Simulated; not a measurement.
The system is CdCu2GeSe4.

```xyz
8
Lattice="-2.8741 2.8741 5.5267 2.8741 -2.8741 5.5267 2.8741 2.8741 -5.5267" Properties=species:S:1:pos:R:3 pbc="T T T"
Cd    0.0000    0.0000    0.0000
Se    1.3192   -1.3192    4.0488
Se    1.3192    1.3192    7.0045
Se   -1.3192    1.3192    4.0488
Se    1.5549    1.5549    1.4778
Ge    0.0000    0.0000    5.5267
Cu    0.0000    2.8741    2.7633
Cu    2.8741    0.0000    2.7633
```

| Quantity | Value |
| --- | --- |
| Program | unnamed code |
| Task | relaxation of cell and atoms |
| Functional | PBE |
| Potentials or basis | built-in PAW |
| Cutoff | 420 eV (not typed: the program's choice for these potentials) |
| k mesh | 7 × 7 × 7 |
| Occupations | fermi-dirac, width 0.05 eV |
| Spin | no spin polarisation |

At the start: volume 22.83 Å³/atom.

Task: How do energy, volume and symmetry change on relaxing?

Result: It ends after 5 steps and the volume is 23.92 Å³/atom (+4.8 %); space group I-42m (No. 121, to 0.05 Å).

The path:
```tsv
step	energy change (eV)	largest force (eV/Å)	volume (Å³)
1	0.0000	0.4287	182.61
2	-0.0991	0.1643	190.36
3	-0.1066	0.0108	191.23
4	-0.1066	0.0017	191.33
5	-0.1084	0.0016	191.33
```

Final structure:
```
CELL_PARAMETERS angstrom
-2.91891 2.91891 5.61417
2.91891 -2.91891 5.61417
2.91891 2.91891 -5.61417
ATOMIC_POSITIONS crystal
Cd 0.00000 0.00000 0.00000
Se 0.13193 0.59576 0.00000
Se 0.86807 0.86807 0.46383
Se 0.59576 0.13193 0.00000
Se 0.40424 0.40424 0.53617
Ge 0.50000 0.50000 0.00000
Cu 0.75000 0.25000 0.50000
Cu 0.25000 0.75000 0.50000
```

Caveat: the plane-wave basis is chosen anew once the cell has moved, so the energies of steps on either side of that aren't comparable; the run has no spin polarisation.

The PBE cell relaxation behind this (8 atoms in its input) took 99 s on 4 threads of Arm Neoverse V2, with a peak memory of 0.98 GiB. Launch command: `dft run input.yaml --threads 4 --pin off --max-ram 11264MiB --backend cpu --events-out ev --progress --plain --runs-dir out`. The host was shared, so the time is rough. The program was a development build.
